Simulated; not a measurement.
# All-electron card of CsH

```
Cs H
1.0
     0.00000    3.18800    3.18800
     3.18800    0.00000    3.18800
     3.18800    3.18800    0.00000
Cs H
1 1
Direct
  0.00000 0.00000 0.00000
  0.50000 0.50000 0.50000
```

Atoms are numbered in the order listed.

The cell is COD entry 9008622, as deposited and not checked against the literature; nothing was relaxed.

No spin–orbit coupling, which matters for the heavy atoms here.

Levels of theory: DFT, PBE, all-electron LAPW, scalar-relativistic; DFT, PBE, PAW with the program's default frozen-core files, scalar-relativistic.

For LAPW: a Γ-centred 8×8×8 k mesh, Fermi–Dirac smearing of 0.03 eV, basis error target 0.5 meV/atom, no spin polarisation. PAW takes a cutoff of 420 eV at this cell. The runs share mesh, smearing and spin set-up. Values come from LAPW unless marked.

```json
{
  "Bader charges (from the PAW run)": "Cs1 +0.74, H2 -0.74 e",
  "Volume per atom": "218.7 bohr³"
}
```

(1) Löwdin charges (with 0.07 e of the cell spilling out of the atomic basis, so their sizes and signs hang on that basis): what does the calculation give?

(2) Band gap: what does the calculation give?

(3) Predict this quantity. Pressure at this cell.

## Answers

(1) Cs1 0.71, H2 -0.64 e.

(2) 2.33 eV, direct at L (0.5, 0.5, 0.5).

(3) 0.26 GPa.

Timing: of two timed runs behind this (inputs of 2 atoms), the shorter needed 8.9 s of wall time and the longer 11 s, on one thread of Arm Neoverse V1. Launch command: `dft run input.yaml --threads 1 --pin off --max-ram 2048MiB --backend cpu --events-out ev --progress --plain --runs-dir out`. The hosts were shared, so the times are rough. The program was a development build.
